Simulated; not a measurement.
The system is AlAs.

```
As Al
1.0
     0.00000    2.64846    2.64846
     2.64846    0.00000    2.64846
     2.64846    2.64846    0.00000
As Al
1 1
Direct
  0.00000 0.00000 0.00000
  0.50000 0.50000 0.50000
```

Measurements of this composition are mostly on another form, of space group No. 216.

| Item | Value |
| --- | --- |
| Program | unnamed code |
| Task | relaxation of cell and atoms |
| Functional | revPBE |
| Dispersion | D4 |
| Potentials or basis | built-in PAW |
| Cutoff | 420 eV (not typed: the program's choice for these potentials) |
| k mesh | 9 × 9 × 9 |
| Occupations | fermi-dirac, width 0.05 eV |
| Spin | no spin polarisation |

At the start: volume 18.58 Å³/atom.

Where does the relaxation end?

It ends after 5 steps and the volume is 17.59 Å³/atom (-5.3 %); space group Fm-3m (No. 225, to 0.05 Å).

Step by step:
```csv
step,energy change (eV),largest force (eV/Å),volume (Å³)
1,0.0000,0.0000,37.15
2,-0.0296,0.0000,34.88
3,-0.0303,0.0000,35.22
4,-0.0303,0.0000,35.19
5,-0.0299,0.0000,35.19
```

Final structure:
```cif
data_structure
_symmetry_space_group_name_H-M 'P 1'
_symmetry_Int_Tables_number 1
_cell_length_a 3.6781
_cell_length_b 3.6781
_cell_length_c 3.6781
_cell_angle_alpha 60.000
_cell_angle_beta 60.000
_cell_angle_gamma 60.000
_cell_volume 35.19
loop_
_atom_site_label
_atom_site_type_symbol
_atom_site_fract_x
_atom_site_fract_y
_atom_site_fract_z
_atom_site_occupancy
As1 As 0.00000 0.00000 0.00000 1
Al1 Al 0.50000 0.50000 0.50000 1
```

Caveat: the plane-wave basis is chosen anew once the cell has moved, so the energies of steps on either side of that aren't comparable; pairwise dispersion overbinds metals, which lowers pressure and volume; the PAW data sets come from PBE, with cores solved anew for the run's functional, which leaves a small shift of forces and pressure.

Run time: the revPBE+D4 cell relaxation behind this (2 atoms in its input) took 4 s of wall time on 2 threads of Arm Neoverse V1, with a peak memory of 0.31 GiB. The command was `dft run input.yaml --threads 2 --pin off --max-ram 5632MiB --backend cpu --events-out ev --progress --plain --runs-dir out`. The host was shared, and the program was a development build.
